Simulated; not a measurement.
# BiTeBr (P3m1): further runs, part 2 of 2

## 5. Band structure, r2SCAN

Input file input.yaml:

```yaml
crystal:
  lattice:
    - [4.3096251506, 0.0, 0.0]
    - [-2.1548125753, 3.7322448612, 0.0]
    - [0.0, 0.0, 6.80777322]
  atoms:
    - { symbol: Bi, position: [0.0, 0.0, 0.00614795] }
    - { symbol: Te, position: [0.3333333333, 0.6666666667, 0.26093199] }
    - { symbol: Br, position: [0.6666666667, 0.3333333333, 0.73292006] }
hamiltonian:
  xc: r2scan
  pseudopotentials: { kind: paw }
kpoints:
  mp_grid: { grid: [7, 7, 4] }
  band_path:
    path:
      - [[0.0, 0.0, 0.0], [0.5, 0.0, 0.0], [0.3333333333, 0.3333333333, 0.0], [0.0, 0.0, 0.0], [0.0, 0.0, 0.5], [0.5, 0.0, 0.5], [0.3333333333, 0.3333333333, 0.5], [0.0, 0.0, 0.5]]
      - [[0.5, 0.0, 0.5], [0.5, 0.0, 0.0]]
      - [[0.3333333333, 0.3333333333, 0.0], [0.3333333333, 0.3333333333, 0.5]]
    npoints: 14
scf:
  occupations: { method: fermi_dirac, width: 0.05 }
  n_extra_bands: 7
output:
  forces: true
  stress: true
  eigenvalues: true
  fatbands: true
```

Potentials or basis: built-in PAW.

Started as:

```console
> dft run input.yaml --threads 2 --pin off --max-ram 5632MiB --backend cpu --events-out ev --progress --plain --runs-dir out
```

The log of the run:

```text
Warning: RAYON_NUM_THREADS=2 ignored (pool sized by the plan → 2); use --threads N
scf.n_extra_bands = 7 over 19 filled bands (N_el = 38.0): the run solves 26 bands
Engine: dft, aarch64-unknown-linux-gnu
Pseudopotentials: kind: paw
Pseudopotential: Bi, paw, valence charge 15, recommended cutoff 500 eV (meta_gga), Bi.paw
Pseudopotential: Te, paw, valence charge 16, recommended cutoff 500 eV (meta_gga), Te.paw
Pseudopotential: Br, paw, valence charge 7, recommended cutoff 500 eV (meta_gga), Br.paw
Functional definition: r2SCAN
  parameter k0 = 0.174
  parameter k1 = 0.065
  parameter a1 = 4.9479
  exchange = r2scan_x(k0 = k0, k1 = k1, a1 = a1)
  correlation = r2scan_c
Crystal: 3 atoms, lattice volume = 109.500 Å³
Basis set: ecut = 500 eV, 2791 PW (Γ), exchange–correlation on 128×128×200 points (64 copies of the dense FFT grid, shifted against one another)
Bands: 26, of which v1, the nominal top of the filled ones, is band 19 counted from 1 (18 counted from 0)
Symmetry: 6 space group operations
Space group: P3m1 (ITA 156), of the structure as read, at distance tolerance 4.8e-5 Å
k-points: 28 of 196 (time reversal used)
Non-local potential: Bi, projectors of the file, l = 0: 2, l = 1: 2, l = 2: 2, l = 3: 2
Non-local potential: Te, projectors of the file, l = 0: 2, l = 1: 2, l = 2: 2, l = 3: 2
Non-local potential: Br, projectors of the file, l = 0: 2, l = 1: 2, l = 2: 2
PAW form: soft (Blöchl's): semilocal exchange-correlation on the pseudo side does not see the compensation charge
PAW frozen core: Bi, regenerated for the run's functional (the file was generated under x = pbe(κ = 0.804, μ = 0.2195149727645171), c = pbe(β = 0.06672455060314922))
PAW frozen core: Te, regenerated for the run's functional (the file was generated under x = pbe(κ = 0.804, μ = 0.2195149727645171), c = pbe(β = 0.06672455060314922))
PAW frozen core: Br, regenerated for the run's functional (the file was generated under x = pbe(κ = 0.804, μ = 0.2195149727645171), c = pbe(β = 0.06672455060314922))
PAW one-centre angular grid: Bi, 590 points (default); XC on 160 Gauss nodes
PAW one-centre angular grid: Te, 590 points (default); XC on 160 Gauss nodes
PAW one-centre angular grid: Br, 302 points (default); XC on 160 Gauss nodes
Initial density: superposition of atomic densities (neutral atoms: chi_scale 0, normalization atom), corrected by the library's trained network
Initial wavefunctions: pseudopotential atomic-orbital guess
Functional: x = r2scan, c = r2scan; τ floored in thin density (d = 2e-4 eV/Å³)
SCF iter   1: F=—  HF=-22200.414930 eV  |F-HF|=—  |Δ(HF+E_count)|=         —  Δρ=3.73e-3  dr2=3.57e-2  dr2_τ=6.11e-3  ethr=1.77e-3  ⟨swp⟩=8.7  Hψ=4356  notcnv=0  defer=1
preconditioner: auto → Resta (q_TF=auto, 2.287 Å⁻¹)  ε∞=2.8  [insulator: Δε(μ)=1.585 eV  Ē_g=11.285 eV  σ=0.050 eV  W_gap=1.00  n_scr=22 (ndim 8)  ℏωp=15.1 eV  f_vac=0.072  D(μ)=0.00/eV (n_scr^D=0)  ε∞_Penn≈2.8]
SCF iter   2: F=—  HF=-22200.418533 eV  |F-HF|=—  |Δ(HF+E_count)|=   3.60e-3  Δρ=1.70e-3  dr2=3.77e-3  dr2_τ=2.13e-4  ethr=9.39e-5  ⟨swp⟩=2.5  Hψ=1248  notcnv=0  defer=64
SCF iter   3: F=—  HF=-22200.419073 eV  |F-HF|=—  |Δ(HF+E_count)|=   5.40e-4  Δρ=5.99e-4  dr2=3.47e-4  dr2_τ=1.15e-5  ethr=9.93e-6  ⟨swp⟩=2.9  Hψ=1175  notcnv=0  defer=64
SCF iter   4: F=—  HF=-22200.419210 eV  |F-HF|=—  |Δ(HF+E_count)|=   1.36e-4  Δρ=1.53e-4  dr2=6.41e-5  dr2_τ=8.48e-7  ethr=9.12e-7  ⟨swp⟩=2.0  Hψ=888  notcnv=0  defer=64
SCF iter   5: F=—  HF=-22200.419202 eV  |F-HF|=—  |Δ(HF+E_count)|=   7.29e-6  Δρ=5.52e-5  dr2=4.42e-6  dr2_τ=1.62e-7  ethr=1.69e-7  ⟨swp⟩=2.9  Hψ=1184  notcnv=0  defer=64
SCF iter   6: F=—  HF=-22200.419204 eV  |F-HF|=—  |Δ(HF+E_count)|=   2.06e-6  Δρ=1.62e-5  dr2=2.62e-7  dr2_τ=9.72e-9  ethr=1.16e-8  ⟨swp⟩=2.0  Hψ=888  notcnv=0  defer=64
SCF iter   7: F=-22200.419205 eV  HF=-22200.419205 eV  |F-HF|=6.16e-9  |Δ(HF+E_count)|=   3.29e-7  Δρ=2.98e-6  dr2=1.52e-8  dr2_τ=3.87e-10  ethr=2.63e-10  ⟨swp⟩=12.4  Hψ=4291  notcnv=0
SCF 1 converged in 7 iterations: F = -22200.419205 eV  dr2 = 1.52e-8
NSCF: frozen V_eff on 129 k-points
SCF converged after 7 iterations
Free energy (F): -22200.419205 eV
Harris-Foulkes:  -22200.419205 eV  (|F-HF|=6.16e-9)
Internal energy: -22200.419205 eV  (E = F + TS)
E sigma→0 (E₀):  -22200.419205 eV
Fermi energy:    6.198483 eV
--- Per-component energies (eV) ---
  E_band       = -491.124374
  E_kinetic    = 612.943622
  E_local      = -3798.709749  (includes V_loc(G=0)·N_el)
  E_nonlocal   = 322.544734
  E_hartree    = 1714.101175
  E_xc         = -506.587589
  E_vxc        = -382.176948  (∫ρ·V_xc dr)
  E_paw        = -17644.724802  (= ΣΔE_a)
  E_vpaw       = -697.291692  (= ΣTr[D̂ρ^β])
  E_aug_tail   = -0.000315  (compensation charges beyond the density's cutoff)
  E_vtau       = 23.361943  (kinetic-family band-sum trace: ∫τ·v_τ [+ j·A + Jᵃ·Aᵃ] dr)
  E_ewald      = -2900.988489
  E_core_change = 1.002209  (= ΣΔE_core)
  E_smearing   = -0.000000  (= −TS)
  E_closure    = -0.000000  (closes the sum)
  Σ components = -22200.419205   (vs F -22200.419205, Δ=0.00e0)
--- Forces (eV/Å), atoms counted from 1 ---
  atom   1  Bi    -0.00000000    -0.00000000     0.04584042
  atom   2  Te    -0.00000000    -0.00000000    -0.03517247
  atom   3  Br     0.00000000     0.00000000    -0.01061787
  max |Σ_I F_I| component: 5.01e-5 eV/Å
--- Stress (GPa, compression-positive) ---
        0.137351       0.000000       0.000000
        0.000000       0.137351      -0.000000
        0.000000      -0.000000       0.092065
  P = ⅓ Tr σ = 0.1223 GPa (1.223 kbar)
--- Band table (eV; the first three rows and the last of 28) ---
  k-point 0: bands = ["-31.3165", "-31.3165", "-31.2981", "-31.2981", "-31.2889", "-17.9851", "-17.9851", "-17.9749", "-17.9697", "-17.9697", "-9.5046", "-6.8720", "-3.0546", "3.4543", "3.5046", "3.5046", "4.6891", "4.7770", "4.7770", "7.2937", "8.0213", "8.0213", "12.3800", "13.1886", "13.7061", "13.7587"]
  k-point 1: bands = ["-31.3165", "-31.3165", "-31.2981", "-31.2981", "-31.2889", "-17.9851", "-17.9851", "-17.9749", "-17.9697", "-17.9697", "-9.4912", "-6.9262", "-2.9495", "3.1037", "3.4940", "3.4940", "4.8185", "4.8185", "5.0664", "7.1406", "7.9333", "7.9333", "12.3833", "13.1035", "13.4878", "13.4878"]
  k-point 2: bands = ["-31.3165", "-31.3165", "-31.2981", "-31.2981", "-31.2889", "-17.9851", "-17.9851", "-17.9749", "-17.9697", "-17.9697", "-9.4775", "-6.9791", "-2.8429", "2.8366", "3.4839", "3.4839", "4.8608", "4.8608", "5.3874", "6.9599", "7.8463", "7.8463", "12.1904", "13.2946", "13.2946", "13.8283"]
  k-point 27: bands = ["-31.3158", "-31.3152", "-31.2985", "-31.2983", "-31.2879", "-17.9914", "-17.9823", "-17.9727", "-17.9694", "-17.9641", "-9.0883", "-5.4246", "-4.5799", "1.4502", "1.6722", "2.1315", "4.0417", "4.4066", "4.9027", "8.0483", "8.9108", "9.1785", "12.5634", "13.1398", "13.6314", "14.3819"]
```

fatbands.tsv:

```text
# ik	k_distance	band	e_minus_ef	bi0_l0_6S	bi0_l1_6P	bi0_l2_5D	te1_l0_5S	te1_l1_5P	te1_l2_4D	br2_l0_4S	br2_l1_4P
# fermi_ev = 6.198483
# lock_threshold_ev = 1e-12
# [0, 0, 0] at k_distance = 0.000000
# [0.5, 0, 0] at k_distance = 0.841743
# [0.3333333333, 0.3333333333, 0] at k_distance = 1.327724
# [0, 0, 0] at k_distance = 2.299686
# [0, 0, 0.5] at k_distance = 2.761157
# [0.5, 0, 0.5] at k_distance = 3.602901
# [0.3333333333, 0.3333333333, 0.5] at k_distance = 4.088882
# [0, 0, 0.5] at k_distance = 5.060843
# [0.5, 0, 0.5] at k_distance = 5.060843
# [0.5, 0, 0] at k_distance = 5.522315
# [0.3333333333, 0.3333333333, 0] at k_distance = 5.522315
# [0.3333333333, 0.3333333333, 0.5] at k_distance = 5.983786
# jumps = 99 114
# n_points = 129
0	0.000000	0	-37.514934	0.000000	0.000334	0.000044	0.000000	0.000000	0.999604	0.000000	0.000000
0	0.000000	1	-37.514934	0.000000	0.000334	0.000044	0.000000	0.000000	0.999604	0.000000	0.000000
0	0.000000	2	-37.496585	0.000000	0.000084	0.000039	0.000000	0.000005	0.999854	0.000000	0.000000
0	0.000000	3	-37.496585	0.000000	0.000084	0.000039	0.000000	0.000005	0.999854	0.000000	0.000000
0	0.000000	4	-37.487343	0.000000	0.000239	0.000011	0.000000	0.000006	0.999727	0.000001	0.000001
0	0.000000	5	-24.183623	0.000000	0.000003	0.998537	0.000000	0.000987	0.000052	0.000000	0.000367
[... 2052 lines left out ...]
79	3.915317	4	-37.486364	0.000000	0.000034	0.000004	0.000000	0.000002	0.999942	0.000000	0.000001
79	3.915317	5	-24.191649	0.000004	0.000145	0.996208	0.001563	0.001009	0.000008	0.000527	0.000493
79	3.915317	6	-24.179259	0.000000	0.000058	0.99755
```

It took 46 s on 2 threads of Arm Neoverse V1, shared host; peak memory 0.63 GiB.

Results:

```
Free energy             : -22200.4192 eV
Pressure                : 0.1 GPa
Largest force           : 0.046 eV/Å
Band gap on the k mesh  : 1.57 eV, direct
Band gap along the path : 1.54 eV, indirect (least direct gap 1.57 eV)
```

Forces on the atoms (eV/Å):
```
Bi   0.000  0.000  0.046
Te   0.000  0.000 -0.035
Br   0.000  0.000 -0.011
```

Levels at the corners of the path, in eV from the valence-band top:
```csv
point,band 15,band 16,band 17,band 18,band 19,band 20,band 21,band 22,band 23,band 24
Γ,-1.92,-1.92,-0.73,-0.64,-0.64,1.87,2.60,2.60,6.96,7.77
M,-3.17,-2.85,-2.02,-1.05,-0.66,2.28,3.29,4.29,5.25,8.83
K,-3.28,-3.24,-2.15,-1.76,-1.09,3.55,4.23,4.32,6.92,7.61
Γ,-1.92,-1.92,-0.73,-0.64,-0.64,1.87,2.60,2.60,6.96,7.77
A,-1.94,-1.94,-0.56,-0.56,-0.03,1.54,2.43,2.43,6.77,7.87
L,-2.71,-2.66,-1.53,-1.35,-1.17,2.86,3.19,3.71,5.99,7.94
H,-3.67,-3.55,-1.35,-0.92,-0.52,2.55,3.48,3.80,7.58,7.99
A,-1.94,-1.94,-0.56,-0.56,-0.03,1.54,2.43,2.43,6.77,7.87
L,-2.71,-2.66,-1.53,-1.35,-1.17,2.86,3.19,3.71,5.99,7.94
M,-3.17,-2.85,-2.02,-1.05,-0.66,2.28,3.29,4.29,5.25,8.83
K,-3.28,-3.24,-2.15,-1.76,-1.09,3.55,4.23,4.32,6.92,7.61
H,-3.67,-3.55,-1.35,-0.92,-0.52,2.55,3.48,3.80,7.58,7.99
```

Caveat: spin-orbit coupling is left out, which as a rule narrows the gap of such compounds by several tenths of an eV; the PAW data sets come from PBE, with cores solved anew for the run's functional, which leaves a small shift of forces and pressure.

## 6. Summary

```csv
level,cutoff (eV),gap on the mesh (eV),pressure (GPa),largest force (eV/Å)
LDA,420,1.15,-2.3,0.18
PBE,420,1.29,0.9,0.11
PBEsol,420,1.22,-1.1,0.11
r2SCAN,500,1.57,0.1,0.05
```

Alike in all rows: task band structure; potentials or basis built-in PAW; no spin polarisation; cell as given; k mesh 7 × 7 × 4; smearing fermi-dirac 0.05 eV.

On the cell as given the gap runs from 1.11 eV (LDA) to 1.54 eV (r2SCAN). The pressure there spans -2.3 GPa (LDA) to 0.9 GPa (PBE); a positive pressure means that this level wants a larger cell, a negative one a smaller.

Caveats: spin-orbit coupling is left out, which as a rule narrows the gap of such compounds by several tenths of an eV; the PAW data sets come from PBE, with cores solved anew for the run's functional, which leaves a small shift of forces and pressure (some runs); this functional lacks dispersion, which binds the layers, so the pressure and a relaxed spacing across them are unreliable (some runs).

Total energies depend on the potentials used, so only differences within one code and one set of settings carry meaning.

## 7. How close it comes

Step 2. Measured gap of BiTeBr: 0.6 eV (optical; quoted in “Strongly spin-orbit coupled two-dimensional electron gas emerging near the surface of polar semiconductors”, 2012, arxiv:1212.1552). This calculation gives 1.11 eV (+0.51 eV). Spin-orbit coupling on Bi, Br, Te is left out. The value is that of LDA, without temperature or zero-point motion. The cell is a database's relaxed one, not the measured one, which moves gaps too.

Step 3. Against the measured gap of BiTeBr, 0.6 eV (optical; quoted in “Strongly spin-orbit coupled two-dimensional electron gas emerging near the surface of polar semiconductors”, 2012, arxiv:1212.1552), the calculated 1.24 eV is off by +0.64 eV. Spin-orbit coupling on Bi, Br, Te is left out. The value is that of PBE, without temperature or zero-point motion. The cell is a database's relaxed one, not the measured one, which moves gaps too.

Step 4. A measured gap of BiTeBr is 0.6 eV (optical; quoted in “Strongly spin-orbit coupled two-dimensional electron gas emerging near the surface of polar semiconductors”, 2012, arxiv:1212.1552); the calculated 1.17 eV misses it by +0.57 eV. Spin-orbit coupling on Bi, Br, Te is left out. The value is that of PBEsol, without temperature or zero-point motion. The cell is a database's relaxed one, not the measured one, which moves gaps too.

Step 5. A measured gap of BiTeBr is 0.6 eV (optical; quoted in “Strongly spin-orbit coupled two-dimensional electron gas emerging near the surface of polar semiconductors”, 2012, arxiv:1212.1552); the calculated 1.54 eV misses it by +0.94 eV. Spin-orbit coupling on Bi, Br, Te is left out. The value is that of r2SCAN, without temperature or zero-point motion. The cell is a database's relaxed one, not the measured one, which moves gaps too.
